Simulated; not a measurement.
AlClO: input, output and frames of a trajectory

The calculation used DFT PBEsol, scalar-relativistic, plane waves, PAW. Settings: plane waves to 420 eV, k-mesh 2×2×2 (shifted by 0.5, 0.5, 0.5 steps), Fermi–Dirac smearing 0.069 eV. The mesh is coarse. No spin polarisation.

18 atoms, starting at 1.02 times the perfect crystal's volume (space group Pmmn, the cell as given, not relaxed at this level); Langevin thermostat and barostat at 800 K (friction 0.02 fs⁻¹), target pressure 0 GPa; 31 steps of 2 fs. The run is short and not equilibrated. The steps keep the starting cell's plane waves.

Self-consistency was reached.

Time: 94 s on 4 threads of Intel(R) Xeon(R) Platinum 8259CL CPU @ 2.50GHz (Skylake/Cascade Lake), with other jobs on the host, peak memory 0.78 GiB.

Command:
```bash
dft run input.yaml --threads 4 --pin off --max-ram 5120MiB --backend cpu --events-out ev --progress --plain --runs-dir out
```

Input:
```yaml
crystal:
  lattice:
    - [-3.6339079815, -3.6439742086, 0.0]
    - [0.0, 0.0, -7.7207961823]
    - [7.267815963, -3.6439742086, 0.0]
  atoms:
    - { symbol: Al, position: [0.3333333333, 0.93, 0.1666666667] }
    - { symbol: Al, position: [0.6666666667, 0.93, 0.8333333333] }
    - { symbol: Al, position: [0.0, 0.93, 0.5] }
    - { symbol: Al, position: [0.5, 0.07, 0.5] }
    - { symbol: Al, position: [0.8333333333, 0.07, 0.1666666667] }
    - { symbol: Al, position: [0.1666666667, 0.07, 0.8333333333] }
    - { symbol: Cl, position: [0.1666666667, 0.7, 0.3333333333] }
    - { symbol: Cl, position: [0.5, 0.7, 0.0] }
    - { symbol: Cl, position: [0.8333333333, 0.7, 0.6666666667] }
    - { symbol: Cl, position: [0.6666666667, 0.3, 0.3333333333] }
    - { symbol: Cl, position: [0.0, 0.3, 0.0] }
    - { symbol: Cl, position: [0.3333333333, 0.3, 0.6666666667] }
    - { symbol: O, position: [0.1666666667, 0.06, 0.3333333333] }
    - { symbol: O, position: [0.5, 0.06, 0.0] }
    - { symbol: O, position: [0.8333333333, 0.06, 0.6666666667] }
    - { symbol: O, position: [0.6666666667, 0.94, 0.3333333333] }
    - { symbol: O, position: [0.0, 0.94, 0.0] }
    - { symbol: O, position: [0.3333333333, 0.94, 0.6666666667] }
basis:
  ecutwfc: 420
kpoints:
  mp_grid: { grid: [2, 2, 2], shift: [0.5, 0.5, 0.5] }
hamiltonian:
  xc: pbesol
scf:
  occupations: { method: fermi_dirac, width: 0.0689 }
  lower_state_search: "off"
  convergence: { dr2_threshold: 1.0e-07 }
output:
  forces: true
  stress: true
md:
  timestep: 2.0
  n_steps: 31
  ensemble: npt_langevin
  temperature: 800.0
  initial_velocities: maxwell_boltzmann
  seed: 31837
  friction: 0.02
  pressure: 0.0
```

Output (its end):
```
...
  E_nonlocal   = 515.418020
  E_hartree    = 1771.101123
  E_xc         = -1310.858541
  E_vxc        = -1466.833783  (∫ρ·V_xc dr)
  E_paw        = -7492.499803  (= ΣΔE_a)
  E_vpaw       = -219.295763  (= ΣTr[D̂ρ^β])
  E_aug_tail   = 0.015448  (compensation charges beyond the density's cutoff)
  E_ewald      = -3769.905661
  E_core_change = 0.797154  (= ΣΔE_core)
  E_smearing   = -0.000000  (= −TS)
  E_closure    = 0.000000  (closes the sum)
  Σ components = -12901.495190   (vs F -12901.495190, Δ=0.00e0)
--- Forces (eV/Å), atoms counted from 1 ---
  atom   1  Al    -0.47320866     0.14135367     0.46010784
  atom   2  Al     1.26417380     0.99702659     0.60657858
  atom   3  Al     0.21850084    -0.61131822     0.33224333
  atom   4  Al     0.60280597     0.42140457    -1.10492449
  atom   5  Al    -1.03902034    -0.30408891    -0.09302668
  atom   6  Al    -0.74187324    -0.79229534    -0.57580138
  atom   7  Cl     0.91408077     0.09656656     0.48755304
  atom   8  Cl     0.30509378     0.18889572    -0.65345733
  atom   9  Cl    -0.02454779    -0.98789260    -0.69406989
  atom  10  Cl    -0.39607199    -0.08325902     0.63893460
  atom  11  Cl     0.16549975     0.39595631     1.15369610
  atom  12  Cl    -0.44688987    -0.14038706     0.59074610
  atom  13  O      1.19946066     1.47648871    -0.66457280
  atom  14  O     -0.12089325    -0.93942180     0.33284362
  atom  15  O      1.50895606    -1.57623804     0.91939490
  atom  16  O     -1.35481485    -0.55931413    -1.10676762
  atom  17  O     -0.84525163     2.47075932    -1.46725269
  atom  18  O     -0.73599789    -0.19424401     0.83776439
  max |Σ_I F_I| component: 1.04e-5 eV/Å
--- Stress (GPa, compression-positive) ---
      -13.575433       1.051914       1.685942
        1.051919      -5.863575       0.172155
        1.685945       0.172147      -2.617724
  P = ⅓ Tr σ = -7.3522 GPa (-73.522 kbar)
--- MD trajectory: 31 steps, t = 0.0 → 62.0 fs ---
  final state: T = 1055.7 K   F+E_penalty+E_count = -12901.49409257 eV   E_kin = 2.456302 eV
  conserved energy: peak-to-peak 1.546e-2 eV (8.591e-4 eV/atom) over 62.0 fs
  cell: V = 290.9907 Å³ at the end; means of 32 rows, the approach among them: V = 301.0187 Å³, P_inst = -4.7937 GPa
  mean static stress (GPa): xx -13.9635  yy -5.9203  zz 2.7163  yz -0.0535  xz 1.2410  xy 0.4091
  the result is of one more SCF, on plane waves selected at the last cell: its energy does not rank with the rows'
```

Frames along the run (Å, eV/Å; dE is the potential energy from the first frame):

```xyz
18
Lattice="-3.634 -3.644 0.000 0.000 0.000 -7.721 7.268 -3.644 0.000" Properties=species:S:1:pos:R:3:forces:R:3 pbc="T T T" time_fs=0.00 dE_eV=0.0000 T_K=756
Al    0.000   -1.822   -7.180    0.000    0.000    2.653
Al    3.634   -5.466   -7.180    0.000    0.000    2.653
Al    3.634   -1.822   -7.180    0.000    0.000    2.653
Al    1.817   -3.644   -0.540    0.000    0.000   -2.653
Al   -1.817   -3.644   -0.540    0.000    0.000   -2.653
Al    5.451   -3.644   -0.540    0.000    0.000   -2.653
Cl    1.817   -1.822   -5.405    0.000    0.000   -0.762
Cl   -1.817   -1.822   -5.405    0.000    0.000   -0.762
Cl    1.817   -5.466   -5.405    0.000    0.000   -0.762
Cl    0.000   -3.644   -2.316    0.000    0.000    0.762
Cl    0.000    0.000   -2.316    0.000    0.000    0.762
Cl    3.634   -3.644   -2.316    0.000    0.000    0.762
O     1.817   -1.822   -0.463    0.000    0.000    0.691
O    -1.817   -1.822   -0.463    0.000    0.000    0.691
O     1.817   -5.466   -0.463    0.000    0.000    0.691
O     0.000   -3.644   -7.258    0.000    0.000   -0.691
O     0.000    0.000   -7.258    0.000    0.000   -0.691
O     3.634   -3.644   -7.258    0.000    0.000   -0.691
18
Lattice="-3.633 -3.643 0.000 0.000 0.000 -7.718 7.265 -3.643 0.000" Properties=species:S:1:pos:R:3:forces:R:3 pbc="T T T" time_fs=6.00 dE_eV=0.0584 T_K=742
Al   -0.037   -1.790   -7.174    0.601   -0.420    2.757
Al    3.631   -5.494   -7.165   -0.294    1.618    2.993
Al    3.709   -1.834   -7.187   -0.497    0.601    3.077
Al    1.806   -3.650   -0.575    0.003   -0.063   -2.163
Al   -1.812   -3.652   -0.571    0.194   -0.701   -2.297
Al    5.409   -3.692   -0.560    0.164    1.132   -2.566
Cl    1.814   -1.827   -5.392   -0.114    0.128   -0.708
Cl   -1.834   -1.802   -5.401    0.069    0.051   -0.797
Cl    1.828   -5.444   -5.416    0.027   -0.037   -0.220
Cl   -0.018   -3.648   -2.352    0.012   -0.168    1.041
Cl   -0.027   -0.025   -2.324    0.081    0.025    0.649
Cl    3.629   -3.630   -2.330    0.071   -0.062    0.874
O     1.796   -1.882   -0.439   -0.029    1.478    0.317
O    -1.769   -1.830   -0.464   -0.080   -0.173    0.582
O     1.880   -5.468   -0.373   -0.505   -0.046   -0.497
O     0.004   -3.641   -7.209   -0.210   -0.246   -1.399
O     0.007    0.067   -7.292    0.205   -2.110   -0.529
O     3.667   -3.619   -7.236    0.303   -1.009   -1.114
18
Lattice="-3.630 -3.640 0.000 0.000 0.000 -7.713 7.260 -3.640 0.000" Properties=species:S:1:pos:R:3:forces:R:3 pbc="T T T" time_fs=12.00 dE_eV=-0.2542 T_K=888
Al   -0.075   -1.762   -7.148    1.057   -1.218    2.559
Al    3.625   -5.504   -7.102   -0.214    1.388    2.912
Al    3.770   -1.862   -7.148   -0.945    1.321    3.097
Al    1.805   -3.650   -0.647   -0.233   -0.537   -1.655
Al   -1.813   -3.673   -0.624    0.356   -0.646   -1.741
Al    5.369   -3.718   -0.597    0.394    1.767   -2.440
Cl    1.800   -1.835   -5.393   -0.079    0.193   -0.536
Cl   -1.851   -1.774   -5.410    0.049   -0.013   -0.456
Cl    1.841   -5.404   -5.434    0.054   -0.174    0.581
Cl   -0.030   -3.661   -2.369    0.032   -0.240    0.950
Cl   -0.057   -0.052   -2.334    0.153    0.126    0.322
Cl    3.619   -3.609   -2.322    0.081   -0.127    0.665
O     1.783   -1.932   -0.437    0.083    2.491    0.146
O    -1.730   -1.809   -0.446   -0.334   -1.234    0.232
O     1.922   -5.470   -0.295   -0.925   -0.025   -1.612
O     0.002   -3.632   -7.188   -0.398   -0.732   -1.694
O     0.028    0.054   -7.349    0.405   -1.539   -0.074
O     3.698   -3.638   -7.223    0.465   -0.801   -1.255
18
Lattice="-3.629 -3.639 0.000 0.000 0.000 -7.710 7.258 -3.639 0.000" Properties=species:S:1:pos:R:3:forces:R:3 pbc="T T T" time_fs=16.00 dE_eV=-0.7387 T_K=1112
Al   -0.098   -1.747   -7.117    1.179   -1.630    2.153
Al    3.624   -5.503   -7.035   -0.142    0.695    2.234
Al    3.786   -1.875   -7.100   -0.981    1.376    2.683
Al    1.807   -3.653   -0.706   -0.433   -0.744   -1.352
Al   -1.814   -3.694   -0.659    0.350   -0.397   -1.337
Al    5.347   -3.725   -0.640    0.610    1.753   -2.247
Cl    1.783   -1.843   -5.388    0.010    0.186   -0.439
Cl   -1.860   -1.762   -5.415    0.060   -0.064   -0.079
Cl    1.852   -5.374   -5.451    0.026   -0.245    1.066
Cl   -0.040   -3.679   -2.376    0.064   -0.237    0.761
Cl   -0.078   -0.066   -2.344    0.161    0.155    0.030
Cl    3.613   -3.594   -2.316    0.064   -0.135    0.364
O     1.764   -1.952   -0.434    0.230    2.555    0.098
O    -1.712   -1.804   -0.431   -0.422   -1.524    0.012
O     1.949   -5.468   -0.288   -1.200   -0.052   -1.736
O    -0.010   -3.635   -7.200   -0.469   -0.942   -1.552
O     0.045    0.038   -7.394    0.464   -0.724    0.429
O     3.731   -3.667   -7.231    0.430   -0.027   -1.090
18
Lattice="-3.625 -3.635 0.000 0.000 0.000 -7.703 7.251 -3.635 0.000" Properties=species:S:1:pos:R:3:forces:R:3 pbc="T T T" time_fs=22.00 dE_eV=-1.5365 T_K=1575
Al   -0.142   -1.758   -7.054    1.527   -1.518    1.065
Al    3.633   -5.495   -6.917   -0.256   -0.200    0.300
Al    3.800   -1.880   -7.001   -1.064    1.059    1.415
Al    1.810   -3.663   -0.825   -0.852    0.061   -0.526
Al   -1.818   -3.731   -0.707    0.271    0.129   -0.651
Al    5.324   -3.721   -0.732    1.084    1.059   -1.405
Cl    1.760   -1.865   -5.372    0.090    0.124   -0.265
Cl   -1.891   -1.758   -5.427    0.307   -0.152    0.819
Cl    1.859   -5.331   -5.477    0.041   -0.263    1.733
Cl   -0.051   -3.697   -2.372    0.195   -0.195    0.153
Cl   -0.108   -0.079   -2.349    0.077    0.165   -0.607
Cl    3.596   -3.574   -2.317    0.099   -0.115   -0.211
O     1.741   -1.922   -0.432    0.333    0.531   -0.127
O    -1.676   -1.828   -0.416   -0.668   -0.895   -0.387
O     1.990   -5.452   -0.338   -1.338   -0.114   -1.147
O    -0.040   -3.673   -7.256   -0.339   -0.650   -0.802
O     0.073    0.015   -7.455    0.230    0.030    1.487
O     3.802   -3.698   -7.235    0.262    0.946   -0.844
18
Lattice="-3.621 -3.631 0.000 0.000 0.000 -7.694 7.242 -3.631 0.000" Properties=species:S:1:pos:R:3:forces:R:3 pbc="T T T" time_fs=28.00 dE_eV=-1.5067 T_K=1378
Al   -0.185   -1.789   -6.979    1.795   -0.941   -0.299
Al    3.659   -5.489   -6.829   -0.602   -0.437   -1.926
Al    3.799   -1.868   -6.882   -1.302    0.338   -0.302
Al    1.791   -3.654   -0.945   -1.050    0.467    0.626
Al   -1.814   -3.774   -0.756    0.120    1.405    0.069
Al    5.317   -3.693   -0.826    1.435    0.220   -0.161
Cl    1.739   -1.884   -5.358    0.122   -0.001   -0.083
Cl   -1.934   -1.750   -5.428    0.870   -0.161    1.924
Cl    1.856   -5.296   -5.482    0.261   -0.165    2.175
Cl   -0.058   -3.704   -2.360    0.305   -0.112   -0.727
Cl   -0.130   -0.101   -2.369   -0.023    0.176   -0.970
Cl    3.567   -3.542   -2.309    0.251   -0.084   -1.103
O     1.731   -1.855   -0.435    0.073   -2.629   -0.317
O    -1.643   -1.880   -0.401   -0.949    0.343   -0.869
O     2.009   -5.431   -0.401   -1.164    0.042   -0.523
O    -0.111   -3.734   -7.332    0.329    0.040    0.376
O     0.116    0.001   -7.479   -0.428    0.214    2.189
O     3.871   -3.703   -7.273   -0.045    1.286   -0.080
18
Lattice="-3.614 -3.624 0.000 0.000 0.000 -7.678 7.227 -3.624 0.000" Properties=species:S:1:pos:R:3:forces:R:3 pbc="T T T" time_fs=34.00 dE_eV=-1.0574 T_K=1165
Al   -0.210   -1.839   -6.933    1.917   -0.316   -1.091
Al    3.672   -5.499   -6.780   -1.010    0.226   -3.329
Al    3.782   -1.846   -6.753   -1.562   -0.421   -1.794
Al    1.746   -3.626   -1.062   -0.603    0.180    1.858
Al   -1.802   -3.787   -0.799   -0.203    1.782    0.697
Al    5.333   -3.652   -0.902    0.951    0.086    0.951
Cl    1.704   -1.885   -5.341    0.167   -0.067    0.057
Cl   -1.975   -1.744   -5.401    1.494   -0.094    2.501
Cl    1.849   -5.250   -5.455    0.611   -0.072    2.311
Cl   -0.061   -3.709   -2.351    0.056   -0.056   -1.713
Cl   -0.148   -0.129   -2.410    0.022    0.170   -0.884
Cl    3.530   -3.519   -2.331    0.568   -0.074   -1.556
O     1.714   -1.836   -0.451   -0.449   -3.854   -0.480
O    -1.626   -1.932   -0.399   -0.932    1.351   -1.083
O     2.015   -5.402   -0.456   -0.835    0.167   -0.255
O    -0.164   -3.783   -7.386    0.840    0.448    1.431
O     0.166    0.011   -7.444   -1.063   -0.349    1.956
O     3.903   -3.667   -7.290    0.029    0.892    0.423
18
Lattice="-3.605 -3.615 0.000 0.000 0.000 -7.660 7.211 -3.615 0.000" Properties=species:S:1:pos:R:3:forces:R:3 pbc="T T T" time_fs=40.00 dE_eV=-1.1197 T_K=1053
Al   -0.212   -1.883   -6.911    1.652    0.123   -1.356
Al    3.671   -5.510   -6.773   -1.229    1.458   -3.332
Al    3.735   -1.835   -6.658   -1.269   -0.864   -2.285
Al    1.687   -3.598   -1.140    0.609   -0.456    2.568
Al   -1.778   -3.763   -0.823   -0.695    0.254    1.312
Al    5.356   -3.605   -0.962    0.078    0.338    1.695
Cl    1.663   -1.885   -5.319    0.207   -0.035    0.110
Cl   -2.008   -1.754   -5.347    1.723   -0.022    2.190
Cl    1.830   -5.201   -5.397    0.734   -0.104    1.844
Cl   -0.054   -3.714   -2.353   -0.717   -0.093   -2.538
Cl   -0.164   -0.153   -2.437    0.273    0.152   -0.801
Cl    3.513   -3.502   -2.375    0.583   -0.090   -1.446
O     1.678   -1.891   -0.473   -0.704   -1.738   -0.520
O    -1.641   -1.954   -0.419   -0.362    1.913   -0.749
O     2.010   -5.355   -0.500   -0.375    0.033   -0.162
O    -0.170   -3.807   -7.394    0.500    0.567    1.703
O     0.198    0.048   -7.380   -1.199   -1.686    1.108
O     3.918   -3.603   -7.296    0.191    0.249    0.660
18
Lattice="-3.596 -3.606 0.000 0.000 0.000 -7.640 7.191 -3.606 0.000" Properties=species:S:1:pos:R:3:forces:R:3 pbc="T T T" time_fs=46.00 dE_eV=-1.5144 T_K=1133
Al   -0.193   -1.916   -6.907    1.354    0.407   -1.112
Al    3.662   -5.508   -6.808   -1.003    2.437   -2.349
Al    3.683   -1.839   -6.593   -0.592   -0.975   -1.935
Al    1.635   -3.588   -1.173    1.737   -1.549    2.235
Al   -1.752   -3.735   -0.815   -0.927   -1.070    1.367
Al    5.388   -3.565   -0.992   -0.893    0.441    1.793
Cl    1.620   -1.896   -5.314    0.352    0.021    0.256
Cl   -2.018   -1.776   -5.294    1.449    0.020    1.376
Cl    1.822   -5.144   -5.318    0.484   -0.298    1.002
Cl   -0.050   -3.716   -2.385   -1.428   -0.173   -2.631
Cl   -0.183   -0.158   -2.475    0.593    0.132   -0.537
Cl    3.519   -3.481   -2.434    0.329   -0.156   -0.962
O     1.630   -1.988   -0.491   -0.633    1.260   -0.093
O    -1.664   -1.947   -0.444    0.032    1.903   -0.380
O     1.991   -5.323   -0.530    0.347   -0.049   -0.023
O    -0.152   -3.810   -7.353   -0.277    0.404    1.209
O     0.226    0.032   -7.282   -1.129   -2.344   -0.009
O     3.932   -3.535   -7.305    0.206   -0.411    0.793
18
Lattice="-3.590 -3.599 0.000 0.000 0.000 -7.627 7.179 -3.599 0.000" Properties=species:S:1:pos:R:3:forces:R:3 pbc="T T T" time_fs=50.00 dE_eV=-1.8469 T_K=1354
Al   -0.175   -1.924   -6.908    1.141    0.505   -0.807
Al    3.634   -5.491   -6.843   -0.556    2.262   -1.582
Al    3.647   -1.842   -6.565   -0.226   -0.910   -1.441
Al    1.620   -3.588   -1.180    1.852   -2.246    1.409
Al   -1.744   -3.714   -0.791   -0.876   -1.391    1.127
Al    5.412   -3.543   -0.999   -1.356    0.258    1.559
Cl    1.597   -1.900   -5.312    0.498    0.029    0.385
Cl   -2.019   -1.789   -5.263    1.112    0.029    0.717
Cl    1.814   -5.104   -5.267    0.289   -0.467    0.486
Cl   -0.057   -3.717   -2.425   -1.440   -0.193   -2.029
Cl   -0.189   -0.159   -2.514    0.670    0.178   -0.203
Cl    3.532   -3.475   -2.482    0.140   -0.185   -0.546
O     1.586   -2.042   -0.496   -0.456    2.799    0.304
O    -1.679   -1.917   -0.462    0.054    1.387   -0.177
O     1.970   -5.309   -0.537    0.910   -0.067    0.068
O    -0.147   -3.802   -7.303   -0.805    0.249    0.598
O     0.232   -0.014   -7.208   -1.039   -1.464   -0.634
O     3.936   -3.495   -7.310    0.087   -0.773    0.766
18
Lattice="-3.580 -3.590 0.000 0.000 0.000 -7.606 7.160 -3.590 0.000" Properties=species:S:1:pos:R:3:forces:R:3 pbc="T T T" time_fs=56.00 dE_eV=-2.1326 T_K=1248
Al   -0.131   -1.918   -6.923    0.602    0.282   -0.227
Al    3.583   -5.452   -6.901    0.285    1.576   -0.435
Al    3.598   -1.843   -6.529    0.117   -0.926   -0.574
Al    1.626   -3.595   -1.172    1.423   -2.472   -0.306
Al   -1.743   -3.697   -0.732   -0.752   -1.090    0.520
Al    5.408   -3.518   -0.987   -1.348   -0.154    0.604
Cl    1.567   -1.911   -5.293    0.760    0.036    0.522
Cl   -2.018   -1.817   -5.223    0.631    0.083   -0.085
Cl    1.798   -5.046   -5.197    0.090   -0.764   -0.198
Cl   -0.075   -3.724   -2.506   -0.948   -0.135   -0.564
Cl   -0.197   -0.153   -2.583    0.487    0.288    0.522
Cl    3.560   -3.469   -2.556   -0.183   -0.167    0.059
O     1.498   -2.091   -0.482   -0.022    3.745    0.521
O    -1.695   -1.847   -0.481   -0.037    0.094    0.024
O     1.953   -5.271   -0.551    1.476   -0.527    0.407
O    -0.163   -3.786   -7.203   -1.346    0.029   -0.410
O     0.238   -0.095   -7.134   -0.915    0.766   -1.249
O     3.942   -3.461   -7.324   -0.318   -0.663    0.869
18
Lattice="-3.571 -3.581 0.000 0.000 0.000 -7.587 7.141 -3.581 0.000" Properties=species:S:1:pos:R:3:forces:R:3 pbc="T T T" time_fs=62.00 dE_eV=-2.0662 T_K=1056
Al   -0.085   -1.908   -6.931   -0.473    0.141    0.460
Al    3.534   -5.411   -6.958    1.264    0.997    0.607
Al    3.546   -1.854   -6.496    0.219   -0.611    0.332
Al    1.647   -3.629   -1.159    0.603    0.421   -1.105
Al   -1.728   -3.708   -0.664   -1.039   -0.304   -0.093
Al    5.377   -3.488   -0.954   -0.742   -0.792   -0.576
Cl    1.557   -1.933   -5.253    0.914    0.097    0.488
Cl   -2.010   -1.848   -5.180    0.305    0.189   -0.653
Cl    1.777   -5.014   -5.150   -0.025   -0.988   -0.694
Cl   -0.088   -3.722   -2.581   -0.396   -0.083    0.639
Cl   -0.198   -0.143   -2.642    0.166    0.396    1.154
Cl    3.587   -3.448   -2.613   -0.447   -0.140    0.591
O     1.406   -2.053   -0.460    1.199    1.476   -0.665
O    -1.712   -1.788   -0.503   -0.121   -0.939    0.333
O     1.980   -5.227   -0.576    1.509   -1.576    0.919
O    -0.182   -3.758   -7.105   -1.355   -0.559   -1.107
O     0.225   -0.138   -7.086   -0.845    2.471   -1.467
O     3.934   -3.443   -7.317   -0.736   -0.194    0.838
```